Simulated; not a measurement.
**Th: relaxation of cell and atoms**

Method: DFT, PBE, all-electron LAPW, scalar-relativistic.

Command: `dft run input.yaml --threads 1 --pin off --max-ram 2048MiB --backend cpu --events-out ev --progress --plain --runs-dir out` The run took about 16 s on 1 thread of a shared machine.

```yaml
crystal:
  lattice:
    - [0.0, 2.6082092117, 2.6082092117]
    - [2.6082092117, 0.0, 2.6082092117]
    - [2.6082092117, 2.6082092117, 0.0]
  atoms:
    - { symbol: Th, position: [0.0, 0.0, 0.0] }
kpoints:
  mp_grid: { grid: [11, 11, 11] }
scf:
  occupations: { method: fermi_dirac, width: 0.05 }
hamiltonian:
  xc: pbe
  pseudopotentials: { kind: all_electron, lapw: { basis_error: 0.001 } }
output:
  forces: true
  stress: true
relax:
  f_tol: 0.005
  max_steps: 80
  cell: {}
```

Spin–orbit coupling is left out, though it moves levels of the heavy atoms by tenths of an eV or more.

The cell comes from COD entry 9008485, which wasn't checked; take it as a given geometry. The listed cell was then made from it by scaling, straining or moving an atom.

Each frame lists the cell vectors (Å), then Cartesian positions (Å); symmetry keeps all forces zero. Free energies count from the first step, -719302.7461 eV.

The walk took 4 evaluations in all; steps that aren't listed are left out.

Step 1: E = 0.0 meV, P = -4.70 GPa

```
cell 0.0000 2.6082 2.6082 2.6082 0.0000 2.6082 2.6082 2.6082 0.0000
Th    0.0000    0.0000    0.0000
```

Step 2:

```
cell 0.0000 2.5102 2.5102 2.5102 0.0000 2.5102 2.5102 2.5102 0.0000
Th    0.0000    0.0000    0.0000
```

(1) Give the energy, pressure of step 2.

(2) How does the relaxation end?

Answers

(1) E = -50.7 meV, P = 0.79 GPa
```
Th    0.0000    0.0000    0.0000
```

(2) It converges, with a = 5.047 Å, b = 5.047 Å, c = 5.047 Å, α = 90.00°, β = 90.00°, γ = 90.00° (conventional cell, space group Fm-3m). The last solve (on a basis chosen afresh for the final cell, so its energy is not quite comparable) gives E = -51.9 meV, P = -0.01 GPa:
```
cell 0.0000 2.5233 2.5233 2.5233 0.0000 2.5233 2.5233 2.5233 0.0000
Th    0.0000    0.0000    0.0000
```
